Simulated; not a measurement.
# Na2Te: the effect of functional

Crystal: Na2Te.

```
CELL_PARAMETERS angstrom
0.00000 3.72872 3.72872
3.72872 0.00000 3.72872
3.72872 3.72872 0.00000
ATOMIC_POSITIONS crystal
Te 0.00000 0.00000 0.00000
Na 0.75000 0.75000 0.75000
Na 0.25000 0.25000 0.25000
```

The cell isn't the ideal one: volume scaled by 1.06.

Alike in all runs:

```yaml
Program: an electronic-structure code
Task: single point
Potentials_or_basis: built-in PAW
k_mesh: 6 × 6 × 6
Occupations: fermi-dirac, width 0.05 eV
Spin: no spin polarisation
```

```csv
functional,cutoff,gap on the mesh (eV),pressure (GPa)
LDA,420 eV (not typed: the program's choice for these potentials),1.69,-2.4
PBEsol,420 eV (not typed: the program's choice for these potentials),?,?
r2SCAN,500 eV (not typed: the program's choice for these potentials),2.47,-1.3
```

Problem. What does the run with functional PBEsol give?

Solution. gap on the mesh 1.81 eV; pressure -1.4 GPa.

Caveats: spin-orbit coupling is left out, which moves the levels of the heavy elements; the PAW data sets come from PBE, with cores solved anew for the run's functional, which leaves a small shift of forces and pressure.

Wall times with 3 atoms in the input: LDA single point, 1.1 s; PBEsol single point, 1.6 s; r2SCAN single point, 3.7 s. They ran on 2 threads of Arm Neoverse V1. Each time covers all that its run computed. The hosts were shared, and the program was a development build.
